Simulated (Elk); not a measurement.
## Mn L2,3-edge absorption of MnSb

```
Mn Sb
1.0
     0.00000    2.79502    2.79502
     2.79502    0.00000    2.79502
     2.79502    2.79502    0.00000
Mn Sb
1 1
Cartesian
  0.0000 0.0000 0.0000
  2.7950 2.7950 2.7950
```

Atoms are numbered in the order listed.

Structure from Materials Project entry mp-1009217 (possibly hypothetical), not relaxed further.

Runs of this kind can end on a higher state of the open shell or of the magnetic order, so this needn't be the ground state of the method.

These are results of DFT, PBE, all-electron APW+lo, Dirac cores, scalar-relativistic bands with second-variational spin-orbit coupling (Elk 11.2.3 with local patches), not measurements.

The runs use a Γ-centred 9×9×9 k mesh, Fermi–Dirac smearing of 0.272 eV, R·Kmax = 8 on the mean sphere radius, lmax = 10, spin-polarised from start moments Mn1 up, magnetisation along z, ending with a spin moment of 3.64 μB in the cell; no run of a second program bears this one out, and levels, gaps and moments can depend on Elk's basis and start; Elk's second-variational spin–orbit coupling lacks p1/2 local orbitals, so p splittings of heavy atoms come out low, by 10 to 20 %.

The Mn 2p shell is put among the bands by a local orbital, and Im ε is summed over dipole transitions between independent particles: no core hole and no many-body shifts, Lorentzian width 0.27 eV, then smoothed by a Gaussian of σ = 0.45 eV. The mean is that of the xx, yy and zz components. Energies count from the threshold (the core level to the lowest empty state), 619 eV on the Kohn–Sham scale; measured edges lie higher. Transitions from the deeper spin–orbit partner start 10.8 eV higher, and overlap the range shown. Heights depend on the basis, and the smearing of the occupations adds weight just under the threshold. Peak positions grow less certain, by 1 to 2 eV, past some 12 eV over an onset, and fine ripples come from the finite k mesh.

(1) Where do the distinct peaks (prominence of 5 units or more within the range shown) of the orientation-averaged spectrum lie (height, with the largest as 100)?

(2) Tabulate the spectrum, scaled to 100 at the maximum of the mean.

Answers

(1) 1.5 eV (100), 12.0 eV (49).

(2) 
```json
{"E − threshold (eV)": "-1.4", "mean": "4"}
{"E − threshold (eV)": "-0.4", "mean": "12"}
{"E − threshold (eV)": "0.5", "mean": "54"}
{"E − threshold (eV)": "1.5", "mean": "100"}
{"E − threshold (eV)": "2.4", "mean": "61"}
{"E − threshold (eV)": "3.3", "mean": "28"}
{"E − threshold (eV)": "4.3", "mean": "15"}
{"E − threshold (eV)": "5.2", "mean": "9"}
{"E − threshold (eV)": "6.2", "mean": "11"}
{"E − threshold (eV)": "7.1", "mean": "14"}
{"E − threshold (eV)": "8.1", "mean": "12"}
{"E − threshold (eV)": "9.0", "mean": "11"}
{"E − threshold (eV)": "9.9", "mean": "14"}
{"E − threshold (eV)": "10.9", "mean": "25"}
{"E − threshold (eV)": "11.8", "mean": "48"}
{"E − threshold (eV)": "12.8", "mean": "38"}
{"E − threshold (eV)": "13.7", "mean": "23"}
{"E − threshold (eV)": "14.6", "mean": "16"}
{"E − threshold (eV)": "15.6", "mean": "13"}
{"E − threshold (eV)": "16.5", "mean": "12"}
{"E − threshold (eV)": "17.5", "mean": "12"}
```

Cost: the Elk run behind this (2 atoms in its input) needed 11 min on one thread (processor not recorded).
